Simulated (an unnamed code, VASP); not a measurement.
# One calculation of CsI, two programs

```
Cs I
1.0
     0.00000    3.98167    3.98167
     3.98167    0.00000    3.98167
     3.98167    3.98167    0.00000
Cs I
1 1
Direct
  0.00000 0.00000 0.00000
  0.50000 0.50000 0.50000
```

Change from the starting cell: volume scaled by 1.06.

Alike in both runs: task single point; functional PBE; k mesh 6 × 6 × 6; occupations fermi-dirac, width 0.05 eV; no spin polarisation.

|  | VASP | unnamed code |
| --- | --- | --- |
| version | VASP 6.6.1 | unnamed code |
| potentials or method | VASP PAW PBE potentials, release 64 (Cs_sv, I), cutoff 520 eV | all-electron LAPW, scalar-relativistic |

```csv
,VASP,unnamed code,unnamed code less VASP
gap on the k mesh at the Fermi level (eV),3.78,3.79,+0.008
least direct gap on the mesh (eV),3.78,3.79,+0.008
pressure (GPa),-0.3,-0.3,-0.01
```

The unnamed code ran all-electron here, so the differences hold the error of VASP's frozen core and of both bases.

Caveats: spin-orbit coupling is left out, which moves the levels of the heavy elements. A k mesh can miss the band edges.

Run times:

|  | VASP | unnamed code |
| --- | --- | --- |
| wall time | not given | 1.7 s |
| run on | 1 core | 1 thread |
| processor | AMD EPYC 7R43 (Zen 3) | AMD EPYC 9R45 (Zen 5) |
| launch command | `mpirun -np 1 vasp_std > vasp.out` | `dft run input.yaml --threads 1 --pin off --max-ram 2560MiB --backend cpu --events-out ev --progress --plain --runs-dir out` |

Each run was timed once on a shared host, so it is rough. A time includes anything else that the run computed. The unnamed code was a development build.
